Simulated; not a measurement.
A crystal relaxed with r2SCAN in a plane-wave code has space group R3m:H (No. 160) and a = 3.908 Å, c = 19.162 Å.

```
atom  site       x       y       z
  Xx    3a  0.6667  0.3333  0.3296
  Xx    3a  0.3333  0.6667  0.1703
  Se    3a  0.3333  0.6667  0.0422
   S    3a  0.6667  0.3333  0.2079
```

The r2SCAN gap is direct at Γ: 2.04 eV. The PBE gap is direct at Γ: 1.48 eV. LDA gives a direct gap of 1.24 eV at Γ. Meshes: r2SCAN 8×8×8, PBE 8×8×8, LDA 8×8×8.

**Question.** Which element is Xx?
A. Mg
B. Hg
C. Zn
D. Cd

**Answer.** C. Xx is Zn: a 4-atom cell of Zn2SeS (R3m) from a materials database. Zn has 1 S at 2.33 Å and 3 Se at 2.42 Å; Zn has 3 S at 2.37 Å and 1 Se at 2.45 Å; Se has 4 Zn at 2.42–2.45 Å; S has 4 Zn at 2.33–2.37 Å.

(Simulation; spin polarisation is off.)

The runs are scalar-relativistic, without spin-orbit coupling.

Time and hardware: 5 timed runs behind this (inputs of 4 atoms) needed 19 s to 2.4 min of wall time each (median 44 s), on 2 threads of Arm Neoverse N1. The hosts were shared with other jobs. The program was a development build.
